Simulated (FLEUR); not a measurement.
Here is a FLEUR MaX-R8.1 (later development tree) calculation.

Contents of inp.xml:

```xml
<?xml version="1.0" encoding="UTF-8" standalone="no"?>
<fleurInput fleurInputVersion="0.39">
   <comment>
      HgI2                                                                                                
   </comment>
   <calculationSetup>
      <cutoffs Kmax="4.39" Gmax="13.6" GmaxXC="13.6" numbands="0"/>
      <scfLoop itmax="60" minDistance="0.00001" maxIterBroyd="15" imix="Anderson" alpha="0.05" precondParam="0.0" spinf="2.0" sdNocoIR="T"/>
      <coreElectrons ctail="T" frcor="F" kcrel="0" coretail_lmax="0"/>
      <xcFunctional name="vwn" relativisticCorrections="F"/>
      <magnetism jspins="1"/>
      <soc l_soc="F" theta="0.0" phi="0.0" spav="F"/>
      <expertModes spex="0" secvar="F"/>
      <geometryOptimization l_f="F" forcealpha="1.0" forcemix="BFGS" epsdisp="0.00001" epsforce="0.00001"/>
      <ldaU l_linMix="F" mixParam="0.05" spinf="1.0"/>
   </calculationSetup>
   <cell>
      <bzIntegration valenceElectrons="132.0" mode="hist" fermiSmearingEnergy="0.00183747">
         <kPointListSelection listName="default-1"/>
         <!-- k-points included here -->
         <xi:include xmlns:xi="http://www.w3.org/2001/XInclude" href="kpts.xml"> </xi:include>
      </bzIntegration>
      <!-- symmetry operations included here -->
      <xi:include xmlns:xi="http://www.w3.org/2001/XInclude" href="sym.xml"> </xi:include>
      <bulkLattice scale="1.0">
         <bravaisMatrix>
            <row-1>    4.4726037917032802    -6.9998290244370889     0.0000000000000000</row-1>
            <row-2>    4.4726037917032802     6.9998290244370889     0.0000000000000000</row-2>
            <row-3>    0.0000000000000000     0.0000000000000000    26.3484513552977972</row-3>
         </bravaisMatrix>
      </bulkLattice>
   </cell>
   <atomSpecies>
      <species name="Mercury (Hg)" element="Hg" atomicNumber="80">
         <mtSphere radius="2.23" gridPoints="737" logIncrement="0.018"/>
         <atomicCutoffs lmax="9" lnonsphr="9"/>
         <electronConfig flipSpins="F">
            <coreConfig>(1s1/2) (2s1/2) (2p1/2) (2p3/2) (3s1/2) (3p1/2) (3p3/2) (4s1/2) (3d3/2) (3d5/2) (4p1/2) (4p3/2) (4d3/2) (4d5/2) (4f5/2) (4f7/2)</coreConfig>
            <valenceConfig>(5s1/2) (5p1/2) (5p3/2) (6s1/2) (5d3/2) (5d5/2)</valenceConfig>
         </electronConfig>
         <energyParameters s="6" p="6" d="5" f="5"/>
         <lo type="SCLO" l="0" n="5" eDeriv="0"/>
         <lo type="SCLO" l="1" n="5" eDeriv="0"/>
         <lo type="SCLO" l="1" n="5" eDeriv="1"/>
         <lo type="SCLO" l="2" n="5" eDeriv="2"/>
         <lo type="SCLO" l="3" n="5" eDeriv="2"/>
      </species>
      <species name="Iodine (I)" element="I" atomicNumber="53">
         <mtSphere radius="2.37" gridPoints="783" logIncrement="0.017"/>
         <atomicCutoffs lmax="9" lnonsphr="9"/>
         <electronConfig flipSpins="F">
            <coreConfig>(1s1/2) (2s1/2) (2p1/2) (2p3/2) (3s1/2) (3p1/2) (3p3/2) (4s1/2) (3d3/2) (3d5/2)</coreConfig>
            <valenceConfig>(4p1/2) (4p3/2) (5s1/2) (4d3/2) (4d5/2) (5p1/2) (5p3/2)</valenceConfig>
            <stateOccupation state="(5p1/2)" spinUp="0.833333" spinDown="0.833333"/>
            <stateOccupation state="(5p3/2)" spinUp="1.666667" spinDown="1.666667"/>
         </electronConfig>
         <energyParameters s="5" p="5" d="5" f="4"/>
         <lo type="SCLO" l="1" n="4" eDeriv="0"/>
         <lo type="SCLO" l="1" n="4" eDeriv="1"/>
         <lo type="SCLO" l="2" n="4" eDeriv="0"/>
         <lo type="SCLO" l="2" n="4" eDeriv="1"/>
         <lo type="SCLO" l="0" n="5" eDeriv="2"/>
         <lo type="SCLO" l="3" n="4" eDeriv="2"/>
      </species>
   </atomSpecies>
   <atomGroups>
      <atomGroup species="Mercury (Hg)">
         <relPos label="                   1">.3414000000 -.3414000000 -.4961000000</relPos>
         <relPos label="                   2">-.3414000000 .3414000000 .0039000000</relPos>
         <force calculate="T" relaxXYZ="TTT"/>
      </atomGroup>
      <atomGroup species="Iodine (I)">
         <relPos label="                   3">-.4069000000 .4069000000 .3711000000</relPos>
         <relPos label="                   4">.4069000000 -.4069000000 -.1289000000</relPos>
         <force calculate="T" relaxXYZ="TTT"/>
      </atomGroup>
      <atomGroup species="Iodine (I)">
         <relPos label="                   5">.0894000000 -.0894000000 -.3632000000</relPos>
         <relPos label="                   6">-.0894000000 .0894000000 .1368000000</relPos>
         <force calculate="T" relaxXYZ="TTT"/>
      </atomGroup>
   </atomGroups>
   <output dos="F" band="F" slice="F">
      <checks vchk="F" cdinf="F"/>
      <bandDOS minEnergy="-.5*Htr" maxEnergy="0.5*Htr" sigma="0.015" storeEVData="T"/>
      <vacuumDOS vacdos="F" integ="F" star="F" nstars="0" locx1="0.0" locy1="0.0" locx2="0.0" locy2="0.0" nstm="0" tworkf="0.0"/>
      <unfoldingBand unfoldBand="F" supercellX="1" supercellY="1" supercellZ="1"/>
      <plotting iplot="0" polar="F">
         <plot TwoD="T" vec1="  1.0  0.0  0.0" vec2="  0.0  1.0  0.0" vec3="  0.0  0.0  1.0" zero="  0.0  0.0  0.0" file="plot"/>
      </plotting>
      <chargeDensitySlicing numkpt="0" minEigenval="0.0" maxEigenval="0.0" nnne="0" pallst="F"/>
      <specialOutput eonly="F"/>
      <moessbauerParams electricFieldGradient="T" isomerShift="T" coreHyperfine="T" valenceHyperfine="T"/>
      <magneticCircularDichroism mcd="F" energyLo="-10.0" energyUp="0.0"/>
   </output>
  <!-- We include the file relax.xml here to enable relaxations (see documentation) -->
  <xi:include xmlns:xi="http://www.w3.org/2001/XInclude" href="relax.xml"> <xi:fallback/> </xi:include>
</fleurInput>
```

File crystal.txt:

```
HgI2
&input cartesian=F /
2.3668000000  -3.7041500000  0.0000000000
2.3668000000  3.7041500000  0.0000000000
0.0000000000  0.0000000000  13.9430000000
1.8897261246
1.0 1.0 1.0

6
80 0.3414000000  0.6586000000  0.5039000000
80 0.6586000000  0.3414000000  0.0039000000
53 0.5931000000  0.4069000000  0.3711000000
53 0.4069000000  0.5931000000  0.8711000000
53 0.0894000000  0.9106000000  0.6368000000
53 0.9106000000  0.0894000000  0.1368000000

&kpt div1=7 div2=7 div3=2 gamma=T /
```

inp.xml (bands)

```
<?xml version="1.0" encoding="UTF-8" standalone="no"?>
<fleurInput fleurInputVersion="0.39">
   <comment>
      HgI2                                                                                                
   </comment>
   <calculationSetup>
      <cutoffs Kmax="4.39" Gmax="13.6" GmaxXC="13.6" numbands="0"/>
      <scfLoop itmax="60" minDistance="0.00001" maxIterBroyd="15" imix="Anderson" alpha="0.05" precondParam="0.0" spinf="2.0" sdNocoIR="T"/>
      <coreElectrons ctail="T" frcor="F" kcrel="0" coretail_lmax="0"/>
      <xcFunctional name="vwn" relativisticCorrections="F"/>
      <magnetism jspins="1"/>
      <soc l_soc="F" theta="0.0" phi="0.0" spav="F"/>
      <expertModes spex="0" secvar="F"/>
      <geometryOptimization l_f="F" forcealpha="1.0" forcemix="BFGS" epsdisp="0.00001" epsforce="0.00001"/>
      <ldaU l_linMix="F" mixParam="0.05" spinf="1.0"/>
   </calculationSetup>
   <cell>
      <bzIntegration valenceElectrons="132.0" mode="hist" fermiSmearingEnergy="0.00183747">
         <kPointListSelection listName="path-1"/>
         <!-- k-points included here -->
         <xi:include xmlns:xi="http://www.w3.org/2001/XInclude" href="kpts.xml"> </xi:include>
      </bzIntegration>
      <!-- symmetry operations included here -->
      <xi:include xmlns:xi="http://www.w3.org/2001/XInclude" href="sym.xml"> </xi:include>
      <bulkLattice scale="1.0">
         <bravaisMatrix>
            <row-1>    4.4726037917032802    -6.9998290244370889     0.0000000000000000</row-1>
            <row-2>    4.4726037917032802     6.9998290244370889     0.0000000000000000</row-2>
            <row-3>    0.0000000000000000     0.0000000000000000    26.3484513552977972</row-3>
         </bravaisMatrix>
      </bulkLattice>
   </cell>
   <atomSpecies>
      <species name="Mercury (Hg)" element="Hg" atomicNumber="80">
         <mtSphere radius="2.23" gridPoints="737" logIncrement="0.018"/>
         <atomicCutoffs lmax="9" lnonsphr="9"/>
         <electronConfig flipSpins="F">
            <coreConfig>(1s1/2) (2s1/2) (2p1/2) (2p3/2) (3s1/2) (3p1/2) (3p3/2) (4s1/2) (3d3/2) (3d5/2) (4p1/2) (4p3/2) (4d3/2) (4d5/2) (4f5/2) (4f7/2)</coreConfig>
            <valenceConfig>(5s1/2) (5p1/2) (5p3/2) (6s1/2) (5d3/2) (5d5/2)</valenceConfig>
         </electronConfig>
         <energyParameters s="6" p="6" d="5" f="5"/>
         <lo type="SCLO" l="0" n="5" eDeriv="0"/>
         <lo type="SCLO" l="1" n="5" eDeriv="0"/>
         <lo type="SCLO" l="1" n="5" eDeriv="1"/>
         <lo type="SCLO" l="2" n="5" eDeriv="2"/>
         <lo type="SCLO" l="3" n="5" eDeriv="2"/>
      </species>
      <species name="Iodine (I)" element="I" atomicNumber="53">
         <mtSphere radius="2.37" gridPoints="783" logIncrement="0.017"/>
         <atomicCutoffs lmax="9" lnonsphr="9"/>
         <electronConfig flipSpins="F">
            <coreConfig>(1s1/2) (2s1/2) (2p1/2) (2p3/2) (3s1/2) (3p1/2) (3p3/2) (4s1/2) (3d3/2) (3d5/2)</coreConfig>
            <valenceConfig>(4p1/2) (4p3/2) (5s1/2) (4d3/2) (4d5/2) (5p1/2) (5p3/2)</valenceConfig>
            <stateOccupation state="(5p1/2)" spinUp="0.833333" spinDown="0.833333"/>
            <stateOccupation state="(5p3/2)" spinUp="1.666667" spinDown="1.666667"/>
         </electronConfig>
         <energyParameters s="5" p="5" d="5" f="4"/>
         <lo type="SCLO" l="1" n="4" eDeriv="0"/>
         <lo type="SCLO" l="1" n="4" eDeriv="1"/>
         <lo type="SCLO" l="2" n="4" eDeriv="0"/>
         <lo type="SCLO" l="2" n="4" eDeriv="1"/>
         <lo type="SCLO" l="0" n="5" eDeriv="2"/>
         <lo type="SCLO" l="3" n="4" eDeriv="2"/>
      </species>
   </atomSpecies>
   <atomGroups>
      <atomGroup species="Mercury (Hg)">
         <relPos label="                   1">.3414000000 -.3414000000 -.4961000000</relPos>
         <relPos label="                   2">-.3414000000 .3414000000 .0039000000</relPos>
         <force calculate="T" relaxXYZ="TTT"/>
      </atomGroup>
      <atomGroup species="Iodine (I)">
         <relPos label="                   3">-.4069000000 .4069000000 .3711000000</relPos>
         <relPos label="                   4">.4069000000 -.4069000000 -.1289000000</relPos>
         <force calculate="T" relaxXYZ="TTT"/>
      </atomGroup>
      <atomGroup species="Iodine (I)">
         <relPos label="                   5">.0894000000 -.0894000000 -.3632000000</relPos>
         <relPos label="                   6">-.0894000000 .0894000000 .1368000000</relPos>
         <force calculate="T" relaxXYZ="TTT"/>
      </atomGroup>
   </atomGroups>
   <output dos="F" band="T" slice="F">
      <checks vchk="F" cdinf="F"/>
      <bandDOS minEnergy="-.5*Htr" maxEnergy="0.5*Htr" sigma="0.015" storeEVData="T"/>
      <vacuumDOS vacdos="F" integ="F" star="F" nstars="0" locx1="0.0" locy1="0.0" locx2="0.0" locy2="0.0" nstm="0" tworkf="0.0"/>
      <unfoldingBand unfoldBand="F" supercellX="1" supercellY="1" supercellZ="1"/>
      <plotting iplot="0" polar="F">
         <plot TwoD="T" vec1="  1.0  0.0  0.0" vec2="  0.0  1.0  0.0" vec3="  0.0  0.0  1.0" zero="  0.0  0.0  0.0" file="plot"/>
      </plotting>
      <chargeDensitySlicing numkpt="0" minEigenval="0.0" maxEigenval="0.0" nnne="0" pallst="F"/>
      <specialOutput eonly="F"/>
      <moessbauerParams electricFieldGradient="T" isomerShift="T" coreHyperfine="T" valenceHyperfine="T"/>
      <magneticCircularDichroism mcd="F" energyLo="-10.0" energyUp="0.0"/>
   </output>
  <!-- We include the file relax.xml here to enable relaxations (see documentation) -->
  <xi:include xmlns:xi="http://www.w3.org/2001/XInclude" href="relax.xml"> <xi:fallback/> </xi:include>
</fleurInput>
```

Potentials or basis: all-electron, FLAPW.

Command:

```sh
$ inpgen -f crystal.txt -profile fastHighL
$ # inp.xml edited to the form shown
$ mpirun -n 4 fleur_MPI -pe_per_kpt 1
$ mpirun -n 4 fleur_MPI -pe_per_kpt 1   # second run, on inp.xml (bands)
```

Task: Estimate the band gap along the path.

Result: 1.89 eV, indirect (least direct gap 2.09 eV).

Task: What does it give for the band gap on the k mesh?

Result: 1.96 eV, indirect (least direct gap 2.09 eV).

Levels at the corners of the path, in eV from the valence-band top:
```csv
point,band 62,band 63,band 64,band 65,band 66,band 67,band 68,band 69,band 70,band 71
Γ,-0.17,-0.16,-0.12,-0.10,-0.05,2.03,3.19,4.01,4.13,5.25
X,-1.57,-0.88,-0.72,-0.71,-0.08,2.25,2.59,4.98,5.07,5.34
S,-0.66,-0.46,-0.45,-0.29,-0.24,2.19,2.54,4.02,4.13,5.27
R,-0.80,-0.58,-0.58,-0.26,-0.26,2.46,2.46,4.06,4.06,5.19
A,-1.66,-0.80,-0.80,-0.34,-0.34,2.38,2.38,5.03,5.03,5.59
Z,-0.32,-0.14,-0.14,0.00,0.00,2.61,2.61,4.09,4.09,5.28
Γ,-0.17,-0.16,-0.12,-0.10,-0.05,2.03,3.19,4.01,4.13,5.25
Y,-1.21,-0.68,-0.45,-0.23,-0.22,1.89,2.19,4.51,4.95,5.58
X1,-1.57,-0.88,-0.72,-0.71,-0.08,2.25,2.59,4.98,5.07,5.34
A1,-1.66,-0.80,-0.80,-0.34,-0.34,2.38,2.38,5.03,5.03,5.59
T,-1.41,-0.47,-0.47,-0.41,-0.41,2.15,2.15,4.61,4.61,5.83
Y,-1.21,-0.68,-0.45,-0.23,-0.22,1.89,2.19,4.51,4.95,5.58
Z,-0.32,-0.14,-0.14,0.00,0.00,2.61,2.61,4.09,4.09,5.28
T,-1.41,-0.47,-0.47,-0.41,-0.41,2.15,2.15,4.61,4.61,5.83
```

Caveat: spin-orbit coupling is left out, which moves the levels of the heavy elements. Expect the measured gap to be larger: semilocal functionals such as LDA lack the derivative discontinuity.

The LDA band structure behind this (6 atoms in its input) needed 40 min (wall time) on 4 MPI ranks of Arm Neoverse V1. Command: `inpgen -f crystal.txt -profile fastHighL; mpirun -n 4 fleur_MPI -pe_per_kpt 1; mpirun -n 4 fleur_MPI -pe_per_kpt 1 (bands)`. The host was shared with other jobs.
